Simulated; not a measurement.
## PbAu₂

**What was measured.** “Temperature - Pressure phase diagram of the cubic Laves phase Au2Pb”, 2015, arxiv:1512.02200 reports, for a bulk crystal of PbAu2 at 300 K: lattice constant a 7.9141 ± 0.0002 Å.

Level of theory: DFT, PBE, scalar-relativistic, no spin polarisation; plane waves to 420 eV with PAW datasets, 6×6×6 k-mesh, Gaussian smearing of 0.05 eV. The datasets are the program's generated set soft_2.

```yaml
crystal:
  lattice:
    - [0.00000, 4.05537, 4.05537]
    - [4.05537, 0.00000, 4.05537]
    - [4.05537, 4.05537, 0.00000]
  atoms:
    - { symbol: Pb, position: [0.50000, 0.50000, 0.50000] }
    - { symbol: Pb, position: [0.75000, 0.75000, 0.75000] }
    - { symbol: Au, position: [0.12500, 0.12500, 0.12500] }
    - { symbol: Au, position: [0.62500, 0.12500, 0.12500] }
    - { symbol: Au, position: [0.12500, 0.12500, 0.62500] }
    - { symbol: Au, position: [0.12500, 0.62500, 0.12500] }
```

The chain of runs began from a cell as deposited in COD, expanded in volume.

The geometry was relaxed with PBE and stays fixed; the gap of the first row includes a band path, the others are on their meshes. A negative pressure means that the level wants a smaller cell.

| level | k-mesh | gap (eV) | P (GPa) | rough cost (core-min) |
| --- | --- | --- | --- | --- |
| PBE | 6×6×6 | metal | 0.1 | – |

(1) One more run on this cell gave a gap of zero (metallic), a pressure of -0.6 GPa. Which level was it?
A. PBE with spin–orbit coupling (6×6×6)
B. LDA (6×6×6)
C. PBEsol (6×6×6)
D. r²SCAN (6×6×6, 500 eV)

(2) One more run on this cell gave a gap of zero (metallic), a pressure of -2.4 GPa. Which level was it?
A. r²SCAN (6×6×6, 500 eV)
B. LDA (6×6×6)
C. PBE with spin–orbit coupling (6×6×6)
D. PBEsol (6×6×6)

Answers:

(1) A.

(2) A.

The levels offered and not asked for:
| level | k-mesh | gap (eV) | P (GPa) | rough cost (core-min) |
| --- | --- | --- | --- | --- |
| LDA | 6×6×6 | metal | -8.1 | 0.14 |
| PBEsol | 6×6×6 | metal | -5.3 | 0.14 |

**Why the levels differ.**

To first order a pressure P at this geometry moves the equilibrium volume by ΔV/V ≈ P/B0, with B0 = 85 GPa from PBE's equation of state: PBE with spin–orbit coupling −0.64/85.1 = −0.8 %, about 22.1 Å³/atom; r²SCAN −2.38/85.1 = −2.8 %, about 21.6 Å³/atom; PBEsol −5.34/85.1 = −6.3 %, about 20.8 Å³/atom; LDA −8.14/85.1 = −9.6 %, about 20.1 Å³/atom (from 22.23). These are estimates, not relaxations, and those over 6 % overshoot where the cell shrinks, since it stiffens.

The pressures rise from LDA over PBEsol to PBE. The gradient terms favour an uneven density and so weaken the binding; PBEsol's are smaller than PBE's, and LDA has none.

**Against experiment.** Measured lattice constant a of PbAu2: 7.9141 Å (300 K; “Temperature - Pressure phase diagram of the cubic Laves phase Au2Pb”, 2015, arxiv:1512.02200). This calculation gives 8.111 Å (+2.5 %). The calculation is for a static lattice, without zero-point motion or thermal expansion.

Pressures are a third of the stress tensor's trace; costs are rough, on shared cores (Arm Neoverse V2).
